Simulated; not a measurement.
The system is LuC2.

```
Lu C
1.0
    -1.78296    1.78296    3.02895
     1.78296   -1.78296    3.02895
     1.78296    1.78296   -3.02895
Lu C
1 2
Cartesian
  0.0000 0.0000 0.0000
  0.0000 0.0000 2.3751
  0.0000 0.0000 3.6828
```

The cell comes from a database or a generator and needn't be the stable form of this composition.

Base run:

| Property | Result |
| --- | --- |
| Program | unnamed code |
| Functional | LDA |
| Potentials or basis | built-in PAW |
| Cutoff | 420 eV (not typed: the program's choice for these potentials) |
| k mesh | 10 × 10 × 10 |
| Occupations | gaussian, width 0.1 eV |
| Spin | no spin polarisation |

Its results: band gap on the k mesh none (metal or under the smearing width); pressure -9.6 GPa; largest force 0.431 eV/Å.

**Question.** The run is repeated on the same cell with these changes: functional from LDA to PBE. What comes out?

**Answer.** Band gap on the k mesh none (metal or under the smearing width); pressure -0.2 GPa; largest force 0.072 eV/Å.

PBE binds less tightly than LDA, so the same cell stands under more pressure.

Caveats: the PAW data sets come from PBE, with cores solved anew for the run's functional, which leaves a small shift of forces and pressure (some runs).

Wall times with 3 atoms in the input: LDA single point, 6.5 s; PBE single point, 7 s. They ran on one thread of Intel Xeon at 2.3 GHz. Launch command: `dft run input.yaml --threads 1 --pin off --max-ram 3584MiB --backend cpu --events-out ev --progress --plain --runs-dir out`. This isn't a like-for-like benchmark. The hosts were shared, so the times are rough. The program was a development build.
